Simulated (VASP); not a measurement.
Runs of VASP 6.6.1 on Si11C12 (a cell with a defect). The cell holds a defect, 23 atoms: a = 9.245 Å, b = 6.163 Å, c = 6.163 Å, α = 60.00°, β = 60.00°, γ = 60.00°. 

```tsv
task	level	potentials or basis	fixed moment (μB)	cell	k mesh	grid for exact exchange (PRECFOCK)	screening parameter	mesh quality	moment (μB)	largest force (eV/Å)
single point	PBEsol	VASP PAW PBE potentials, release 64 (Si, C)	3	as given	2 × 3 × 3	-	-	coarse	3.00	(a)
single point	LDA	VASP PAW LDA potentials, release 64 (Si, C)	1	as given	2 × 3 × 3	-	-	coarse	1.00	0.19
single point	HSE06	VASP PAW PBE potentials, release 64 (Si, C)	1	as given	2 × 2 × 2	Fast	0.2 1/A	coarse	1.00	0.34
single point	PBEsol	VASP PAW PBE potentials, release 64 (Si, C)	-	as given	2 × 3 × 3	-	-	coarse	0.75	0.07
single point	PBEsol	VASP PAW PBE potentials, release 64 (Si, C)	1	as given	3 × 4 × 4	-	-	not flagged	1.00	0.07
relaxation of the atoms	PBEsol	VASP PAW PBE potentials, release 64 (Si, C)	1	atoms relaxed from: atoms moved at random, drawn with an rms of 0.05 Å	2 × 3 × 3	-	-	coarse	1.00	0.03
```

Alike in all rows: spin collinear, ferromagnetic start; cutoff (eV) 450; smearing gaussian 0.03 eV.

**Question.** Fill in the values left out.

**Answer.** (a) 0.50.

Caveats: some runs use coarse meshes; the PAW data sets were made with another functional, which shifts forces and pressure a little (some runs); the total moment is fixed, so each spin has its own Fermi level (some runs).

Wall-clock times with 23 atoms in the input: LDA single point, 5.4 min; PBEsol single point (3 runs), 6 to 13 min each; HSE06 single point, 15 min; PBEsol relaxation, 37 min. They ran on 4 MPI ranks of AMD EPYC 7R43 (Zen 3). Launch command: `mpirun -np 4 vasp_std > vasp.out`. The times give a sense of scale, and aren't a controlled comparison. The hosts were shared with other jobs, which can slow a run.
